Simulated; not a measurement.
# TiTeSe (P3m1): reference runs

Reference runs on TiTeSe: the cell as given and a disturbed copy.

Program: an electronic-structure code. These are calculated values, not measurements. Logs are shortened: lines on timing, memory, paths and dates and some standing lists are left out, and cuts for length are marked.

### Step 1. The structure

The structure is trigonal, space group P3m1 (No. 156). Conventional cell: a = 3.685 Å, b = 3.685 Å, c = 6.635 Å, α = 90.00°, β = 90.00°, γ = 120.00°. Around Te (site symmetry 3m) lie 3 Ti at 2.79 Å. Se (site symmetry 3m) has 3 Ti at 2.54 Å as nearest neighbours. Around Ti (site symmetry 3m) lie 3 Se at 2.54 Å and 3 Te at 2.79 Å.

The cell comes from a database or a generator and needn't be the stable form of this composition.

### Step 2. Single point, PBEsol

File input.yaml:

```yaml
crystal:
  lattice:
    - [3.6851279116, 0.0, 0.0]
    - [-1.8425639558, 3.1914143876, 0.0]
    - [0.0, 0.0, 6.6347506049]
  atoms:
    - { symbol: Te, position: [0.6666666667, 0.3333333333, 0.25166794] }
    - { symbol: Se, position: [0.3333333333, 0.6666666667, 0.76961768] }
    - { symbol: Ti, position: [0.0, 0.0, 0.97871539] }
kpoints:
  mp_grid: { grid: [8, 8, 4] }
scf:
  occupations: { method: fermi_dirac, width: 0.05 }
hamiltonian:
  xc: pbesol
  pseudopotentials: { kind: all_electron, lapw: { basis_error: 0.001 } }
output:
  forces: true
  stress: true
  eigenvalues: true
  populations: true
```

Potentials or basis: all-electron LAPW, scalar-relativistic.

Run with:

```sh
dft run input.yaml --threads 2 --pin off --max-ram 8192MiB --backend cpu --events-out ev --progress --plain --runs-dir out
```

Log:

```text
Warning: RAYON_NUM_THREADS=2 ignored (pool sized by the plan → 2); use --threads N
Te: projections on atomic orbitals take those of the free atom 1s2 2s2 2p6 3s2 3p6 3d10 4s2 4p6 4d10 5s2 5p4, of charge +0.00 (hamiltonian.pseudopotentials.projection_atoms)
Se: projections on atomic orbitals take those of the free atom 1s2 2s2 2p6 3s2 3p6 3d10 4s2 4p4, of charge +0.00 (hamiltonian.pseudopotentials.projection_atoms)
Ti: projections on atomic orbitals take those of the free atom 1s2 2s2 2p6 3s2 3p6 3d2 4s2, of charge +0.00 (hamiltonian.pseudopotentials.projection_atoms)
LAPW: plane waves up to 8.421 Å⁻¹, error target 1.0e-3 eV per atom; small_component_spin mean_spin; Ti in spheres of 1.270 Å, 12 of its electrons in bands, Dirac shells []; Se in spheres of 1.270 Å, 24 of its electrons in bands, Dirac shells []; Te in spheres of 1.357 Å, 24 of its electrons in bands, Dirac shells [] (how accurate: hamiltonian.pseudopotentials.lapw.basis_error, Limitations)
Engine: dft, x86_64-unknown-linux-gnu
Pseudopotentials: kind: all_electron
Pseudopotential: Te, LAPW, valence charge 24, lapw/all_electron/scalar/gaussian/Te, Koelling and Harmon's equation, gaussian nucleus
Pseudopotential: Se, LAPW, valence charge 24, lapw/all_electron/scalar/gaussian/Se, Koelling and Harmon's equation, gaussian nucleus
Pseudopotential: Ti, LAPW, valence charge 12, lapw/all_electron/scalar/gaussian/Ti, Koelling and Harmon's equation, gaussian nucleus
Functional definition: PBEsol
  exchange = pbesol_x
  correlation = pbesol_c
Crystal: 3 atoms, lattice volume = 78.030 Å³
Basis set: ecut = 270.197487872907 eV, 761 PW (Γ), exchange–correlation at level 2
Bands: 36, of which v1, the nominal top of the filled ones, is band 30 counted from 1 (29 counted from 0)
Symmetry: 6 space group operations
Space group: P3m1 (ITA 156), of the structure as read, at distance tolerance 4.3e-5 Å
k-points: 35 of 256 (time reversal used)
Non-local potential: Te, projectors of the file, none
Non-local potential: Se, projectors of the file, none
Non-local potential: Ti, projectors of the file, none
Initial density: superposition of atomic densities (chi_scale 0.1, normalization cell, long waves kept (reshape's long-wave potential 0.18 eV rms))
Initial wavefunctions: plane waves of lowest kinetic energy (no species holds an atomic orbital)
Functional: x = pbesol(κ = 0.804, μ = 0.12345679012345678), c = pbesol(β = 0.046)
iter 1 solved again at ethr=1.68e-3 eV; its pass at ethr=1.00e-1 eV (dr2=1.01e0 eV) is discarded
SCF iter   1: F=—  HF=-274097.458420 eV  |F-HF|=—  |Δ(HF+E_count)|=         —  Δρ=2.50e-2  dr2=1.01e0  ethr=1.68e-3  ⟨swp⟩=2.0  Hψ=8475  notcnv=0
preconditioner: auto → LDOS  [metal: Δε(μ)=0.088 eV  Ē_g=7.557 eV  σ=0.050 eV  W_gap=0.39  n_scr=22 (ndim 8)  ℏωp=16.8 eV  f_vac=0.097  D(μ)=0.96/eV (n_scr^D=2)  β→1.0]
SCF iter   2: F=—  HF=-274097.561923 eV  |F-HF|=—  |Δ(HF+E_count)|=   1.04e-1  Δρ=2.09e-2  dr2=1.75e0  ethr=1.68e-3  ⟨swp⟩=3.4  Hψ=4380  notcnv=0
iter 3 solved again at ethr=1.10e-4 eV; its pass at ethr=1.68e-3 eV (dr2=6.59e-2 eV) is discarded
SCF iter   3: F=—  HF=-274097.103509 eV  |F-HF|=—  |Δ(HF+E_count)|=   4.58e-1  Δρ=4.41e-3  dr2=6.54e-2  ethr=1.10e-4  ⟨swp⟩=2.0  Hψ=6712  notcnv=0
SCF iter   4: F=—  HF=-274097.093126 eV  |F-HF|=—  |Δ(HF+E_count)|=         —  Δρ=2.04e-3  dr2=5.89e-3  ethr=1.09e-4  ⟨swp⟩=2.0  Hψ=3873  notcnv=0
the basis was enlarged: its passes take 364.4 KiB over the memory plan, 2 of 2 planned eigensolver slots
SCF iter   5: F=—  HF=-274097.091969 eV  |F-HF|=—  |Δ(HF+E_count)|=   1.16e-3  Δρ=3.82e-4  dr2=1.08e-4  ethr=9.82e-6  ⟨swp⟩=2.0  Hψ=3726  notcnv=0
SCF iter   6: F=—  HF=-274097.091952 eV  |F-HF|=—  |Δ(HF+E_count)|=   1.72e-5  Δρ=1.25e-4  dr2=1.11e-5  ethr=1.79e-7  ⟨swp⟩=2.0  Hψ=3726  notcnv=0
SCF iter   7: F=—  HF=-274097.091954 eV  |F-HF|=—  |Δ(HF+E_count)|=   2.88e-6  Δρ=2.88e-5  dr2=3.75e-7  ethr=1.85e-8  ⟨swp⟩=2.0  Hψ=3726  notcnv=0
SCF iter   8: F=-274097.091955 eV  HF=-274097.091955 eV  |F-HF|=1.16e-10  |Δ(HF+E_count)|=   2.35e-7  Δρ=5.33e-6  dr2=1.35e-8  ethr=6.25e-10  ⟨swp⟩=2.9  Hψ=3810  notcnv=0
SCF 1 converged in 8 iterations: F = -274097.091955 eV  dr2 = 1.35e-8
SCF converged after 8 iterations
Free energy (F): -274097.091955 eV
Harris-Foulkes:  -274097.091955 eV  (|F-HF|=1.16e-10)
Internal energy: -274097.082409 eV  (E = F + TS)
E sigma→0 (E₀):  -274097.087182 eV
Entropy (-TS):   -0.009546 eV (-3.182 meV/atom)
Fermi energy:    10.021621 eV
--- Per-component energies (eV) ---
  E_band       = -2899.668645
  E_kinetic    = 286224.679712
  E_xc         = -8183.288703
  E_electrostatic = -552138.473418  (all electrons and nuclei)
  E_smearing   = -0.009546  (= −TS)
  E_closure    = 0.000000  (closes the sum)
  E_atoms      = -274079.754896  (free atoms, spherical and without spin; not in F)
  Σ components = -274097.091955   (vs F -274097.091955, Δ=0.00e0)
  Basis errors (estimates in eV, not in F): energy 4.7e-4 per atom: plane waves 3.8e-4 (2.1e-4 summed), levels above the bands 4.7e-46, relativity 1.9e-8, radial functions 9.1e-5, core shells 1.0e-6; eigenvalues (radial functions only) 1.3e-6; not estimated: angular momenta, meshes, grids; target (lapw.basis_error) 1.0e-3; muffin-tin radii Ti 1.270 Å, Se 1.270 Å, Te 1.357 Å
--- Forces (eV/Å), atoms counted from 1 ---
  atom   1  Te     0.00000000     0.00000000    -0.00912901
  atom   2  Se     0.00000000     0.00000000     0.10368802
  atom   3  Ti     0.00000000    -0.00000000    -0.09453334
  max |Σ_I F_I| component: 2.57e-5 eV/Å
--- Stress (GPa, compression-positive) ---
       -3.263678       0.000000       0.000000
        0.000000      -3.263678      -0.000000
        0.000000      -0.000000      -1.444352
  P = ⅓ Tr σ = -2.6572 GPa (-26.572 kbar)
--- Band table (eV; the first three rows and the last of 35) ---
  k-point 0: bands = ["-197.3425", "-148.7374", "-137.0107", "-137.0058", "-137.0058", "-98.8601", "-98.8601", "-98.8045", "-47.3364", "-37.4493", "-37.4493", "-37.4438", "-37.4405", "-37.4405", "-26.3223", "-26.3223", "-26.2762", "-26.2762", "-26.2579", "-23.6809", "-23.6809", "-23.6576", "-3.4264", "-1.4873", "5.0327", "7.6803", "7.6803", "9.5398", "10.3728", "10.3728", "10.8623", "10.9349", "10.9349", "13.3682", "13.3682", "14.5351"]
  k-point 1: bands = ["-197.3425", "-148.7374", "-137.0107", "-137.0058", "-137.0058", "-98.8601", "-98.8601", "-98.8045", "-47.3364", "-37.4493", "-37.4493", "-37.4438", "-37.4405", "-37.4405", "-26.3223", "-26.3223", "-26.2762", "-26.2762", "-26.2579", "-23.6809", "-23.6809", "-23.6576", "-3.3855", "-1.5841", "5.4588", "7.6897", "7.6897", "8.6359", "10.3696", "10.3696", "10.8778", "10.8778", "11.0414", "13.4606", "13.4606", "14.9858"]
  k-point 2: bands = ["-197.3425", "-148.7374", "-137.0107", "-137.0058", "-137.0058", "-98.8601", "-98.8601", "-98.8045", "-47.3364", "-37.4493", "-37.4493", "-37.4438", "-37.4405", "-37.4405", "-26.3223", "-26.3223", "-26.2762", "-26.2762", "-26.2579", "-23.6809", "-23.6809", "-23.6576", "-3.3410", "-1.6820", "6.1455", "7.6302", "7.6992", "7.6992", "10.3665", "10.3665", "10.8233", "10.8233", "11.1174", "13.5522", "13.5522", "15.3236"]
  k-point 34: bands = ["-197.3425", "-148.7374", "-137.0107", "-137.0058", "-137.0058", "-98.8602", "-98.8602", "-98.8044", "-47.3320", "-37.4493", "-37.4487", "-37.4432", "-37.4402", "-37.4399", "-26.3182", "-26.3131", "-26.2811", "-26.2791", "-26.2514", "-23.7303", "-23.7132", "-23.6378", "-2.4425", "-0.1660", "5.5745", "5.9198", "6.6000", "7.1673", "8.0114", "8.1933", "10.7362", "11.1396", "11.1917", "12.4928", "13.4251", "15.5936"]
--- Löwdin populations: 3 sites ---
  site symbol       q [e]
     0     Te     52.1582
     1     Se     34.3324
     2     Ti     21.3464
  spilling = 0.001509 (of n_electrons = 108.000000)
```

It took 14 s on 2 threads of Intel Xeon Platinum 8488C (Sapphire Rapids), shared host; peak memory 0.47 GiB.

Results:

```
Free energy            : -274097.0920 eV
Pressure               : -2.7 GPa
Largest force          : 0.104 eV/Å
Band gap on the k mesh : none (metal or under the smearing width)
Loewdin charges        : Te -0.16; Se -0.33; Ti +0.65 e
```

Forces in eV/Å, atoms in the order of the input:
```
Te   0.000  0.000 -0.009
Se   0.000  0.000  0.104
Ti   0.000  0.000 -0.095
```

Caveat: the atomic charges don't sum to the cell's charge; this functional lacks dispersion, which binds the layers, so the pressure and a relaxed spacing across them are unreliable. Spin-orbit coupling is left out, which matters for the levels of Te.

### Step 3. Single point, PBEsol (atoms moved at random, drawn with an rms of 0.05 Å)

Edit input.yaml of step 2 so:

```diff
@@ -6,5 +6,5 @@
   atoms:
-    - { symbol: Te, position: [0.6666666667, 0.3333333333, 0.25166794] }
-    - { symbol: Se, position: [0.3333333333, 0.6666666667, 0.76961768] }
-    - { symbol: Ti, position: [0.0, 0.0, 0.97871539] }
+    - { symbol: Te, position: [0.674616, 0.339068, 0.248117] }
+    - { symbol: Se, position: [0.323568, 0.643396, 0.762562] }
+    - { symbol: Ti, position: [0.017159, -0.000454, 0.982415] }
 kpoints:
```

Potentials or basis: all-electron LAPW, scalar-relativistic.

Run with:

```sh
dft run input.yaml --threads 2 --pin off --max-ram 8192MiB --backend cpu --events-out ev --progress --plain --runs-dir out
```

Wall time 62 s (2 threads of Intel Xeon Platinum 8488C (Sapphire Rapids), shared host); peak memory 0.84 GiB.

Results (log left out):

```
Free energy            : -274097.0474 eV
Pressure               : -2.9 GPa
Largest force          : 0.768 eV/Å
Band gap on the k mesh : none (metal or under the smearing width)
Loewdin charges        : Te -0.15; Se -0.34; Ti +0.66 e
```

Forces in eV/Å, atoms in the order of the input:
```
Te   0.061 -0.153  0.281
Se   0.109  0.279  0.456
Ti  -0.171 -0.126 -0.738
```

Stress tensor (GPa, compression positive):
```
-3.90 -0.01 -0.09
-0.01 -3.15 -1.34
-0.09 -1.34 -1.57
```

Levels at points of the mesh, in eV from the Fermi level:
```tsv
k point	band 28	band 29	band 30	band 31	band 32	band 33
(0.00, 0.00, 0.00)	-0.30	0.34	0.37	0.68	0.90	0.96
(0.00, 0.00, -0.50)	-2.02	0.32	0.35	0.79	0.82	1.07
(0.00, -0.50, 0.00)	-2.24	-2.09	-0.98	0.06	1.18	1.48
(0.00, -0.50, -0.50)	-2.20	-1.41	-0.81	-0.13	1.18	1.46
(-0.50, 0.00, 0.00)	-2.29	-2.17	-0.93	0.14	1.20	1.51
(-0.50, 0.00, -0.50)	-2.36	-1.33	-0.75	-0.02	1.20	1.49
(-0.50, -0.50, 0.00)	-2.26	-2.13	-0.98	0.10	1.19	1.50
(-0.50, -0.50, -0.50)	-2.27	-1.30	-0.81	-0.08	1.19	1.48
```

Caveat: the atomic charges don't sum to the cell's charge.
